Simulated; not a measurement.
**TiAl: checking dH/dP = V**

These are results of DFT PBEsol, scalar-relativistic, plane waves, PAW, not measurements. Run with 420 eV cutoff, 14×14×10 k-mesh, Gaussian smearing of 0.10 eV, no spin polarisation.

Reference structure (relaxed):

```yaml
crystal:
  lattice:
    - [2.79464, 0.00000, 0.00000]
    - [0.00000, 2.79464, 0.00000]
    - [0.00000, 0.00000, 4.04114]
  atoms:
    - { symbol: Ti, position: [0.50000, 0.50000, 0.50000] }
    - { symbol: Al, position: [0.00000, 0.00000, 0.00000] }
```

Cell and atoms were relaxed at each target pressure within the start's symmetry (P4/mmm), at zero temperature; other phases can be more stable under pressure. H = E + PV with P the target; E is the free energy at the smearing used, whose derivative the pressure is, per atom and counted from zero pressure. The mesh named is that at zero pressure; some other pressures ran on another.

| P (GPa) | V (Å³/atom) | E − E0 (meV) | H − H0 (meV) |
| --- | --- | --- | --- |
| 0 | 15.781 | 0.0 | 0.0 |
| 2 | 15.524 | 1.5 | 195.3 |
| 5 | 15.184 | 8.9 | 482.7 |
| 10 | 14.678 | 32.3 | 948.4 |
| 20 | 13.861 | 107.7 | 1838.0 |
| 40 | 12.666 | 325.8 | 3488.0 |

Q: Thermodynamics gives dH/dP = V along a relaxed path. Integrate V over P by the trapezoid rule and compare with the computed enthalpies.

A: With 1 eV/Å³ = 160.22 GPa, each step adds the mean volume times ΔP / 160.22:
| P (GPa) | ∫V dP (meV) | H − H0 (meV) | difference (meV) |
| --- | --- | --- | --- |
| 2 | 195.4 | 195.3 | 0.1 |
| 5 | 482.9 | 482.7 | 0.2 |
| 10 | 948.8 | 948.4 | 0.4 |
| 20 | 1839.5 | 1838.0 | 1.5 |
| 40 | 3495.2 | 3488.0 | 7.2 |

V(P) curves upward, so the trapezoid rule runs high; integrating a smooth curve through the same points puts that excess at about 5.9 meV at 40 GPa, against the 7.2 meV found.

Q: At 40 GPa, how much of the enthalpy change is stored energy and how much is the PV term?

A: E rises by 326 meV/atom and PV is 40 × 12.666 / 160.22 = 3162 meV/atom, so PV makes 91 % of ΔH. So between rival structures at high pressure a small difference in volume can outweigh the difference in energy: 1 % of this volume is worth 31.6 meV/atom at this pressure.

Q: What bulk modulus do the lowest pressures give?

A: From the pressures that the runs reached, -2.00 GPa (16.048 Å³) and 2.00 GPa (15.524 Å³), B = −ΔP/Δln V = 4.00 / 0.0332 = 120 GPa, a mean over that range.

Time and hardware: 7 of the runs behind this (inputs of 2 atoms) took 7.6 to 20 s of wall time each (median 10 s), on one thread of Intel Xeon 6975P-C (Granite Rapids) or Intel Xeon Platinum 8375C (Ice Lake). Of these: PBEsol cell relaxation, 20 s. Launch command: `dft run input.yaml --threads 1 --pin off --max-ram 2560MiB --backend cpu --events-out ev --progress --plain --runs-dir out`. The hosts were shared with other jobs. The program was a development build.
